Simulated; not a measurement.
**TaRu: levels along high-symmetry lines**

```
Ta Ru
1.0
     3.04096    0.00000    0.00000
     0.00000    3.04096    0.00000
     0.00000    0.00000    3.40983
Ta Ru
1 1
Cartesian
  1.5205 1.5205 1.7049
  0.0000 0.0000 0.0000
```

Atoms are numbered in the order listed.

The cell is the one relaxed in the Materials Project (mp-1601), not relaxed further here; entries there can be hypothetical.

Spin polarisation is left out, and whether a magnetic state lies lower isn't shown here.

Spin–orbit coupling is left out, though it moves levels of the heavy atoms by tenths of an eV or more.

Method: DFT, r2SCAN, all-electron LAPW, scalar-relativistic.

Numerical set-up: a Γ-centred 11×11×10 k mesh, Fermi–Dirac smearing of 0.05 eV, basis error target 0.25 meV/atom, no spin polarisation.

Points in fractions of the reciprocal vectors of this cell: Γ (0, 0, 0), X (0, 0.5, 0), M (0.5, 0.5, 0), Z (0, 0, 0.5), R (0, 0.5, 0.5), A (0.5, 0.5, 0.5). The path joins them by straight lines in the order Γ–X–M–Γ–Z–R–A–Z–X; legs that retrace an earlier one aren't tabulated. Energies are in eV from the Fermi level.

(1) Is there a gap?

(2) List the levels between -20 and 8.5 eV at the symmetry points.

## Answers

(1) none: with an odd electron count and no spin polarisation the bands can't all be full, a metal in this set-up (spin order or a larger cell could open a gap).

(2) 
Γ: -9.11, -6.11, -5.85, -2.50 (×2), -1.55, 0.48, 2.01, 4.56, 4.61 (×2), 6.57
X: -5.00, -4.60, -3.69, -2.82, -2.15, -2.05, -1.31, -0.77, 0.62, 1.90, 2.57, 6.00
M: -6.34, -6.14, -4.85 (×2), 0.45, 1.34 (×2), 1.36, 3.24, 4.81 (×2), 5.37
Z: -5.80, -5.16, -4.01, -2.63, -1.93 (×2), -0.92, -0.01, 0.93 (×2), 3.24, 3.34
R: -6.37, -5.99, -3.62, -3.55, -0.90, 0.40, 0.49, 0.75, 1.11, 4.47, 4.53, 4.88
A: -4.19, -3.67 (×2), -3.39, -2.69 (×2), -0.32, 0.48, 4.00, 5.46, 8.18

Run time: the run behind this (2 atoms in its input) took 75 s of wall time on one thread (processor not recorded). Launch command: `dft run input.yaml --threads 1 --pin off --max-ram 2048MiB --backend cpu --events-out ev --progress --plain --runs-dir out`. The program was a development build.
